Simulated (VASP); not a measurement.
# Ni (Fm-3m) in VASP: band structure with PBE

Aim: the band structure of Ni with PBE.

All numbers are computed with VASP 6.6.1; they aren't measurements. Logs are shortened: lines on timing, memory, paths and dates and some standing lists are left out, and cuts for length are marked.

**1. Starting point**

The structure is cubic, space group Fm-3m (No. 225). The conventional cell has a = 3.511 Å, b = 3.511 Å, c = 3.511 Å, α = 90.00°, β = 90.00°, γ = 90.00°. Around Ni (site symmetry m-3m) lie 12 Ni at 2.48 Å.

**2. Band structure, PBE**

INCAR

```
PREC = Accurate
ENCUT = 520
EDIFF = 1E-7
ISMEAR = 0
SIGMA = 0.1
LREAL = F
LASPH = T
NELM = 100
ALGO = Normal
ISIF = 2
LWAVE = F
LCHARG = F
LMAXMIX = 4
GGA = PE
```

KPOINTS

```
Automatic mesh
0
Gamma
  20 20 20
```

POSCAR

```
Ni                                      
1.0
   -0.0000000000      1.7557115516      1.7557115516
    1.7557115516      0.0000000000      1.7557115516
    1.7557115516      1.7557115516      0.0000000000
  Ni            
     1
Direct
     0.0000000000000000    0.0000000000000000    0.0000000000000000
```

KPOINTS_OPT

```
path GXWKGLUWLK,UX
20
line-mode
reciprocal
 0.0000000000  0.0000000000  0.0000000000  G
 0.5000000000  0.0000000000  0.5000000000  X

 0.5000000000  0.0000000000  0.5000000000  X
 0.5000000000  0.2500000000  0.7500000000  W

 0.5000000000  0.2500000000  0.7500000000  W
 0.3750000000  0.3750000000  0.7500000000  K

 0.3750000000  0.3750000000  0.7500000000  K
 0.0000000000  0.0000000000  0.0000000000  G

 0.0000000000  0.0000000000  0.0000000000  G
 0.5000000000  0.5000000000  0.5000000000  L

 0.5000000000  0.5000000000  0.5000000000  L
 0.6250000000  0.2500000000  0.6250000000  U

 0.6250000000  0.2500000000  0.6250000000  U
 0.5000000000  0.2500000000  0.7500000000  W

 0.5000000000  0.2500000000  0.7500000000  W
 0.5000000000  0.5000000000  0.5000000000  L

 0.5000000000  0.5000000000  0.5000000000  L
 0.3750000000  0.3750000000  0.7500000000  K

 0.6250000000  0.2500000000  0.6250000000  U
 0.5000000000  0.0000000000  0.5000000000  X
```

Potentials or basis: VASP PAW PBE potentials, release 64 (Ni).

Command:

```console
cat potpaw_PBE.64/Ni/POTCAR > POTCAR
mpirun -np 1 vasp_std > vasp.out
```

OUTCAR:

```text
PREC = Accurate
   ENCUT = 520
   EDIFF = 1E-7
   ISMEAR = 0
   LREAL = F
   LASPH = T
   NELM = 100
   ISIF = 2
   GGA = PE

 ion  position               nearest neighbor table
   1  0.000  0.000  0.000-

  LATTYP: Found a face centered cubic cell.
 ALAT       =     3.5114231032

  Lattice vectors:

 A1 = (   0.0000000000,   1.7557115516,   1.7557115516)
 A2 = (   1.7557115516,   0.0000000000,   1.7557115516)
 A3 = (   1.7557115516,   1.7557115516,   0.0000000000)

Analysis of symmetry for initial positions (statically):
=====================================================================
 Subroutine PRICEL returns:
 Original cell was already a primitive cell.

 Routine SETGRP: Setting up the symmetry group for a
 face centered cubic supercell.

 Subroutine GETGRP returns: Found 48 space group operations
 (whereof 48 operations were pure point group operations)
 out of a pool of 48 trial point group operations.

The static configuration has the point symmetry O_h .

Analysis of symmetry for dynamics (positions and initial velocities):
=====================================================================
 Subroutine PRICEL returns:
 Original cell was already a primitive cell.

 Routine SETGRP: Setting up the symmetry group for a
 face centered cubic supercell.

 Subroutine GETGRP returns: Found 48 space group operations
 (whereof 48 operations were pure point group operations)
 out of a pool of 48 trial point group operations.

The dynamic configuration has the point symmetry O_h .

 Subroutine INISYM returns: Found 48 space group operations
 (whereof 48 operations are pure point group operations),
 and found     1 'primitive' translations

----------------------------------------------------------------------------------------

                                     Primitive cell

  volume of cell :      10.8240

  direct lattice vectors                    reciprocal lattice vectors
     0.000000000  1.755711552  1.755711552    -0.284784821  0.284784821  0.284784821
     1.755711552  0.000000000  1.755711552     0.284784821 -0.284784821  0.284784821
     1.755711552  1.755711552  0.000000000     0.284784821  0.284784821 -0.284784821

  length of vectors
     2.482951088  2.482951088  2.482951088     0.493261779  0.493261779  0.493261779

  position of ions in fractional coordinates (direct lattice)
     0.000000000  0.000000000  0.000000000

  ion indices of the primitive-cell ions
   primitive index   ion index
                 1           1

----------------------------------------------------------------------------------------

 KPOINTS: Automatic mesh

Automatic generation of k-mesh.
 Grid dimensions read from file:
 generate k-points for:   20   20   20

 Generating k-lattice:

  Cartesian coordinates                     Fractional coordinates (reciprocal lattice)
    -0.014239241  0.014239241  0.014239241     0.050000000  0.000000000  0.000000000
     0.014239241 -0.014239241  0.014239241     0.000000000  0.050000000  0.000000000
     0.014239241  0.014239241 -0.014239241     0.000000000  0.000000000  0.050000000

  Length of vectors
     0.024663089  0.024663089  0.024663089

  Shift w.r.t. Gamma in fractional coordinates (k-lattice)
     0.000000000  0.000000000  0.000000000

 Subroutine IBZKPT returns following result:
 ===========================================

 Found    256 irreducible k-points:

 Following reciprocal coordinates:
            Coordinates               Weight
  0.000000  0.000000  0.000000      1.000000
  0.050000  0.000000  0.000000      8.000000
  0.100000  0.000000  0.000000      8.000000
  0.150000  0.000000  0.000000      8.000000
  0.200000  0.000000  0.000000      8.000000
  0.250000  0.000000  0.000000      8.000000
[... 16 lines left out ...]
 -0.400000  0.050000  0.000000     24.000000
 -0.350000  0.050000  0.000000     24.000000
 [... further k-points ...]
   k-points           NKPTS =    256   k-points in BZ     NKDIM =    256   number of bands    NBANDS=      9
   number of dos      NEDOS =    301   number of ions     NIONS =      1
   total plane-waves  NPLWV =   5832
   dimension x,y,z NGX =    18 NGY =   18 NGZ =   18
   dimension x,y,z NGXF=    36 NGYF=   36 NGZF=   36
   ions per type =               1
   NGX,Y,Z   is equivalent  to a cutoff of  12.05, 12.05, 12.05 a.u.
   NGXF,Y,Z  is equivalent  to a cutoff of  24.10, 24.10, 24.10 a.u.
 SYSTEM =  unknown system
   PREC   = accura    normal or accurate (medium, high low for compatibility)
   ISTART =      0    job   : 0-new  1-cont  2-samecut
   ICHARG =      2    charge: 1-file 2-atom 10-const
   ISPIN  =      1    spin polarized calculation?
   LNONCOLLINEAR =      F non collinear calculations
   LSORBIT =      F    spin-orbit coupling
   LASPH  =      T    aspherical Exc in radial PAW
   ENCUT  =  520.0 eV  38.22 Ry    6.18 a.u.   4.62  4.62  4.62*2*pi/ulx,y,z
   NELM   =    100;   NELMIN=  2; NELMDL= -5     # of ELM steps
   EDIFF  = 0.1E-06   stopping-criterion for ELM
   LREAL  =      F    real-space projection
   EDIFFG = 0.1E-05   stopping-criterion for IOM
   NSW    =      0    number of steps for IOM
   IBRION =     -1    ionic relax: 0-MD 1-quasi-New 2-CG
   NFREE  =      0    steps in history (QN), initial steepest desc. (CG)
   ISIF   =      2    stress and relaxation
   ISYM   =      2    0-nonsym 1-usesym 2-fastsym
   POTIM  = 0.5000    time-step for ionic-motion
   TEBEG  =    0.0;   TEEND  =   0.0 temperature during run
   PSTRESS=    0.0 pullay stress
   NELECT =      10.0000    total number of electrons
   NUPDOWN=      -1.0000    fix difference up-down
   EMIN   =  10.00;   EMAX   =-10.00  energy-range for DOS
   EFERMI =   0.00;   METHOD = LEGACY
   ISMEAR =     0;   SIGMA  =   0.10  broadening in eV -4-tet -1-fermi 0-gaus
   EFERMI_NEDOS =   21; number of points for ismear=-14 and -15
   IALGO  =     38    algorithm
   IMIX   =      4    mixing-type and parameters
     AMIX     =   0.40;   BMIX     =  1.00
     AMIX_MAG =   1.60;   BMIX_MAG =  1.00
  volume/ion in A,a.u.               =      10.82        73.04
  Fermi-wavevector in a.u.,A,eV,Ry     =   1.594453  3.013079 34.589815  2.542280
  Thomas-Fermi vector in A             =   2.692525
   LORBIT       =      0    0 simple, 1 ext, 2 COOP (PROOUT), +10 PAW based schemes
   GGA     = PE    functional components
   LHFCALC =     F    Hartree Fock is set to
   AEXX    =    0.0000 exact exchange contribution
   IVDW    =     0    specifies the selected vdW correction
   LEPSILON=     F    determine dielectric tensor
   LRPA    =     F    only Hartree local field effects (RPA)
 non-spin polarized calculation
 Gauss-broadening in eV      SIGMA  =   0.10
  energy-cutoff  :      520.00
  volume of cell :       10.82
 maximum number of plane-waves:       303
   NGX =  9   NGY =  9   NGZ =  9

 number of electron      10.0000012 magnetization

 Free energy of the ion-electron system (eV)
  ---------------------------------------------------
  ext. energy  EPLUGINS =         0.00000000
  ---------------------------------------------------
  free energy    TOTEN  =        -5.42354231 eV

  energy without entropy =       -5.40453487  energy(sigma->0) =       -5.41403859

 E-fermi :   9.2518     XC(G=0): -13.2843

 val. band max:        9.2481054149   @ k =  -0.4000   0.3500   0.1000
 cond. band min:       9.2547501577   @ k =  -0.4500   0.3000   0.0000
 fundamental gap:      0.0066447428
 Fermi energy:         9.2517545480

 k-point     1 :       0.0000    0.0000    0.0000
  band No.  band energies     occupation
      1       0.3857      2.00000
      2       7.3977      2.00000
      3       7.3977      2.00000
      4       7.3977      2.00000
      5       8.5033      2.00000
      6       8.5033      2.00000
      7      33.1346      0.00000
      8      37.1087      0.00000
      9      37.1087      0.00000

 k-point     2 :       0.0500    0.0000    0.0000
  band No.  band energies     occupation
      1       0.4841      2.00000
      2       7.3703      2.00000
      3       7.4204      2.00000
      4       7.4204      2.00000
      5       8.4933      2.00000
      6       8.4933      2.00000
      7      32.8605      0.00000
      8      35.7439      0.00000
      9      36.8739      0.00000

 k-point     3 :       0.1000    0.0000    0.0000
  band No.  band energies     occupation
      1       0.7761      2.00000
      2       7.2943      2.00000
      3       7.4813      2.00000
      4       7.4813      2.00000
      5       8.4705      2.00000
      6       8.4705      2.00000
      7      31.4698      0.00000
      8      34.4641      0.00000
      9      36.3783      0.00000

 k-point     4 :       0.1500    0.0000    0.0000
  band No.  band energies     occupation
      1       1.2509      2.00000
      2       7.1875      2.00000
      3       7.5567      2.00000
      4       7.5567      2.00000
      5       8.4579      2.00000
      6       8.4579      2.00000
      7      29.0838      0.00000
      8      34.0228      0.00000
      9      35.8551      0.00000

 k-point     5 :       0.2000    0.0000    0.0000
  band No.  band energies     occupation
      1       1.8865      2.00000
      2       7.0803      2.00000
      3       7.6071      2.00000
      4       7.6071      2.00000
      5       8.4924      2.00000
      6       8.4924      2.00000
      7      26.5168      0.00000
      8      33.6786      0.00000
      9      35.3906      0.00000

 k-point     6 :       0.2500    0.0000    0.0000
  band No.  band energies     occupation
      1       2.6407      2.00000
      2       7.0203      2.00000
      3       7.6017      2.00000
      4       7.6017      2.00000
      5       8.6000      2.00000
      6       8.6000      2.00000
      7      23.9989      0.00000
      8      33.2516      0.00000
      9      35.0086      0.00000
[... 169 lines left out ...]
 k-point    21 :       0.5000    0.0500    0.0000
  band No.  band energies     occupation
      1       4.8693      2.00000
      2       7.3045      2.00000
      3       7.3911      2.00000
      4       8.5126      2.00000
      5       9.2480      1.04251
      6       9.8799      0.00000
      7      15.4534      0.00000
      8      31.1765      0.00000
      9      33.4925      0.00000

 k-point    22 :      -0.4500    0.0500    0.0000
  band No.  band energies     occupation
      1       4.8524      2.00000
      2       7.3153      2.00000
      3       7.3918      2.00000
      4       8.4628      2.00000
      5       9.1981      1.55176
      6       9.8198      0.00000
      7      15.6641      0.00000
      8      31.0846      0.00000
      9      33.2755      0.00000

 k-point    23 :      -0.4000    0.0500    0.0000
  band No.  band energies     occupation
      1       4.7111      2.00000
      2       7.3581      2.00000
      3       7.4238      2.00000
      4       8.0282      2.00000
      5       9.0784      1.98580
      6       9.4999      0.00045
      7      16.9247      0.00000
      8      31.0845      0.00000
      9      33.3042      0.00000

 k-point    24 :      -0.3500    0.0500    0.0000
  band No.  band energies     occupation
      1       4.3624      2.00000
      2       7.4220      2.00000
      3       7.4614      2.00000
      4       7.4824      2.00000
      5       8.9055      2.00000
      6       9.2369      1.16651
      7      18.7581      0.00000
      8      31.1755      0.00000
      9      33.5724      0.00000

 [... further k-points ...]
[... 5 lines left out ...]
  --------------------------------------------------------------------------------------
  -------------------------------------------------------------------------------------
  Total       -0.0006239     -0.0006239     -0.0006239     -0.0000000      0.0000000      0.0000000
  in kB       -0.0923457     -0.0923457     -0.0923457     -0.0000000      0.0000000      0.0000000
  external PRESSURE =      -0.0923457 kB  Pullay stress =       0.0000000 kB

 VOLUME and BASIS-vectors are now :
 -----------------------------------------------------------------------------
  energy-cutoff  :      520.00
  volume of cell :       10.82
      direct lattice vectors                 reciprocal lattice vectors
     0.000000000  1.755711552  1.755711552    -0.284784821  0.284784821  0.284784821
     1.755711552  0.000000000  1.755711552     0.284784821 -0.284784821  0.284784821
     1.755711552  1.755711552  0.000000000     0.284784821  0.284784821 -0.284784821

 POSITION                                       TOTAL-FORCE (eV/Angst)
 -----------------------------------------------------------------------------------
      0.00000      0.00000      0.00000         0.000000      0.000000     -0.000000
 -----------------------------------------------------------------------------------
    total drift:                                0.000000     -0.000000      0.000000

  FREE ENERGIE OF THE ION-ELECTRON SYSTEM (eV)
  ---------------------------------------------------
  free  energy   TOTEN  =        -5.4235423085 eV

  energy  without entropy=       -5.4045348676  energy(sigma->0) =       -5.41403859
```

It took 70 s on 1 thread of AMD EPYC 7R43 (Zen 3), shared host; peak memory 0.11 GiB.

What came out:

```yaml
Free_energy: -5.4235 eV
Pressure: 0.0 GPa
Band_gap_along_the_path: none (metal or under the smearing width)
```

Levels at the corners of the path, in eV from the Fermi level:
| point | band 3 | band 4 | band 5 | band 6 | band 7 | band 8 |
| --- | --- | --- | --- | --- | --- | --- |
| Γ | -1.85 | -1.85 | -0.75 | -0.75 | 23.88 | 27.86 |
| X | -0.02 | 0.18 | 0.18 | 2.63 | 9.59 | 15.08 |
| X | -0.02 | 0.18 | 0.18 | 2.63 | 9.59 | 15.08 |
| W | -2.57 | -0.83 | 0.18 | 8.05 | 8.05 | 10.28 |
| W | -2.57 | -0.83 | 0.18 | 8.05 | 8.05 | 10.28 |
| K | -1.60 | -0.59 | -0.08 | 6.04 | 7.60 | 10.30 |
| K | -1.60 | -0.59 | -0.08 | 6.04 | 7.60 | 10.30 |
| Γ | -1.85 | -1.85 | -0.75 | -0.75 | 23.88 | 27.86 |
| Γ | -1.85 | -1.85 | -0.75 | -0.75 | 23.88 | 27.86 |
| L | -1.90 | -0.14 | -0.01 | -0.01 | 6.12 | 22.38 |
| L | -1.90 | -0.14 | -0.01 | -0.01 | 6.12 | 22.38 |
| U | -1.60 | -0.59 | -0.08 | 6.04 | 7.60 | 10.30 |
| U | -1.60 | -0.59 | -0.08 | 6.04 | 7.60 | 10.30 |
| W | -2.57 | -0.83 | 0.18 | 8.05 | 8.05 | 10.28 |
| W | -2.57 | -0.83 | 0.18 | 8.05 | 8.05 | 10.28 |
| L | -1.90 | -0.14 | -0.01 | -0.01 | 6.12 | 22.38 |
| L | -1.90 | -0.14 | -0.01 | -0.01 | 6.12 | 22.38 |
| K | -1.60 | -0.59 | -0.08 | 6.04 | 7.60 | 10.30 |
| U | -1.60 | -0.59 | -0.08 | 6.04 | 7.60 | 10.30 |
| X | -0.02 | 0.18 | 0.18 | 2.63 | 9.59 | 15.08 |

Caveat: the run has no spin polarisation.
